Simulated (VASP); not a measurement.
# Al₂O₃: molecular dynamics at constant energy

Al₂O₃, P-6m2 (no. 187), 10 atoms in the cell. PBE, molecular dynamics; PAW potentials Al, O (PBE set).

Ensemble: NVE; Starting temperature (K): 1000.

## Input

INCAR:
```
GGA      = PE             # functional
PREC     = Normal         # precision mode
ENCUT    = 400            # plane-wave cutoff, eV
EDIFF    = 1E-6           # SCF threshold, eV
NELMIN   = 4            
NELM     = 60             # most SCF steps
ALGO     = Normal         # electronic algorithm
LREAL    = Auto         
LASPH    = T              # aspherical terms in the spheres
ISMEAR   = 0              # smearing method
SIGMA    = 0.05           # smearing width, eV
ISYM     = 0            
LWAVE    = F              # write WAVECAR
LCHARG   = F              # write CHGCAR
IBRION   = 0              # ionic algorithm
NSW      = 60             # ionic steps
POTIM    = 1.0            # step
TEBEG    = 1000         
ISIF     = 2              # what is computed and relaxed
RANDOM_SEED= 83001 0 0    
MDALGO   = 1            
ANDERSEN_PROB= 0.0          
KPAR     = 2             
```

KPOINTS:
```
k-points
0
Monkhorst-Pack
  4 2 1
```

POSCAR:
```
Al2O3
1.0
    2.8843249483      0.0000000000      0.0000000000
    0.0000000000      4.9957973560      0.0000000000
    0.0000000000      0.0000000000      9.3367544600
Al O
4 6
Direct
    0.0000000000      0.0000000000      0.8500076700
    0.5000000000      0.5000000000      0.8500076700
    0.0000000000      0.0000000000      0.1499923300
    0.5000000000      0.5000000000      0.1499923300
    0.0000000000      0.3333333334      0.7776830800
    0.5000000000      0.8333333333      0.7776830800
    0.5000000000      0.1666666666      0.0000000000
    0.0000000001      0.6666666666      0.0000000000
    0.0000000000      0.3333333334      0.2223169200
    0.5000000000      0.8333333333      0.2223169200
```

Commands:
```
cat potpaw_PBE.64/Al/POTCAR potpaw_PBE.64/O/POTCAR > POTCAR
mpirun -np 2 vasp_std > vasp.out
```

## Result

- Rise of the mean potential energy above the start (meV/atom): 48.6
- Mean temperature (K): 583
- Electronic steps per ionic step after the first: 4.3

Course of the run:

| Time (fs) | Temperature (K) | Potential energy less the first (meV/atom) |
|---|---|---|
| 1 | 1000 | 0.0 |
| 6 | 819 | 21.2 |
| 10 | 551 | 52.4 |
| 15 | 374 | 73.0 |
| 19 | 449 | 64.3 |
| 24 | 640 | 41.9 |
| 28 | 675 | 37.9 |
| 33 | 522 | 55.7 |
| 37 | 378 | 72.5 |
| 42 | 384 | 71.8 |
| 46 | 553 | 52.1 |
| 51 | 714 | 33.3 |
| 55 | 678 | 37.5 |
| 60 | 535 | 54.2 |

The mean temperature lies below the starting 1000 K, since the atoms start on their sites and part of their kinetic energy turns into potential energy.

REPORT:
```
MDALGO =   1
         ANDERSEN_PROB =  0.00000000
               SCALING =       0
                 CNEXP =     9.000   14.000
           RANDOM_SEED =             83001                0                0

   original number of atomic DOF:         27
   number of independent constraints:      0
   number of active DOF:                  27

========================================
         MD step No.       1
========================================

  Atomic velocities initialized by STEP_tb

  >Energies
                    E_tot             E_pot             E_kin               EPS                ES
   e_b>   -0.71768998E+02   -0.72932603E+02    0.11636043E+01    0.00000000E+00    0.00000000E+00

  >Temperature
               T_sim     T_inst
   tmprt>   1000.000   1000.221

  >Thermostat, num. of collisions:                0

           RANDOM_SEED =             83001              120                0

[... steps left out ...]

========================================
         MD step No.      60
========================================

  >Energies
                    E_tot             E_pot             E_kin               EPS                ES
   e_b>   -0.71768218E+02   -0.72390161E+02    0.62194300E+00    0.00000000E+00    0.00000000E+00

  >Temperature
               T_sim     T_inst
   tmprt>   1000.000    534.615

  >Thermostat, num. of collisions:                0

           RANDOM_SEED =             83001             3660                0
```

OSZICAR:
```
N       E                     dE             d eps       ncg     rms          rms(c)
DAV:   1     0.285543764858E+03    0.28554E+03   -0.21226E+04   240   0.118E+03
DAV:   2    -0.590850114965E+02   -0.34463E+03   -0.32974E+03   318   0.302E+02
DAV:   3    -0.814108979236E+02   -0.22326E+02   -0.22240E+02   288   0.874E+01
DAV:   4    -0.817731444848E+02   -0.36225E+00   -0.36163E+00   296   0.121E+01
DAV:   5    -0.817805693856E+02   -0.74249E-02   -0.74213E-02   276   0.170E+00    0.177E+01
DAV:   6    -0.730375890545E+02    0.87430E+01   -0.38243E+01   276   0.345E+01    0.642E+00
DAV:   7    -0.730008699012E+02    0.36719E-01   -0.10632E+00   304   0.606E+00    0.354E+00
DAV:   8    -0.729446667090E+02    0.56203E-01   -0.12720E-01   296   0.310E+00    0.120E+00
DAV:   9    -0.729332566753E+02    0.11410E-01   -0.38414E-02   288   0.150E+00    0.332E-01
DAV:  10    -0.729339615210E+02   -0.70485E-03   -0.25586E-02   288   0.997E-01    0.268E-01
DAV:  11    -0.729337962977E+02    0.16522E-03   -0.11667E-02   320   0.109E+00    0.154E-01
DAV:  12    -0.729327112171E+02    0.10851E-02   -0.28626E-03   296   0.327E-01    0.945E-02
[... left out ...]
     58 T=   591. E= -.71768440E+02 F= -.72455682E+02 E0= -.72455682E+02  EK= 0.68724E+00 SP= 0.00E+00 SK= 0.00E+00
     59 T=   561. E= -.71768321E+02 F= -.72421122E+02 E0= -.72421122E+02  EK= 0.65280E+00 SP= 0.00E+00 SK= 0.00E+00
[... last step whole ...]
       N       E                     dE             d eps       ncg     rms          rms(c)
DAV:   1    -0.723901291296E+02    0.30993E-01   -0.62212E-05   346   0.199E+00    0.155E-02
DAV:   2    -0.723901612070E+02   -0.32077E-04   -0.37870E-04   264   0.133E-01    0.599E-03
DAV:   3    -0.723901608500E+02    0.35699E-06   -0.40388E-06   272   0.158E-02    0.320E-03
DAV:   4    -0.723901607035E+02    0.14649E-06   -0.15160E-06   186   0.952E-03
     60 T=   535. E= -.71768218E+02 F= -.72390161E+02 E0= -.72390161E+02  EK= 0.62194E+00 SP= 0.00E+00 SK= 0.00E+00
```

Limits: 60 fs of 10 atoms are too short for converged averages; the cell is only 2.9 Å across, so each atom moves in step with near copies of itself.

VASP 6.6.1 took 152 s on 2 cores (AMD EPYC 7R43 (Zen 3)), a shared host.
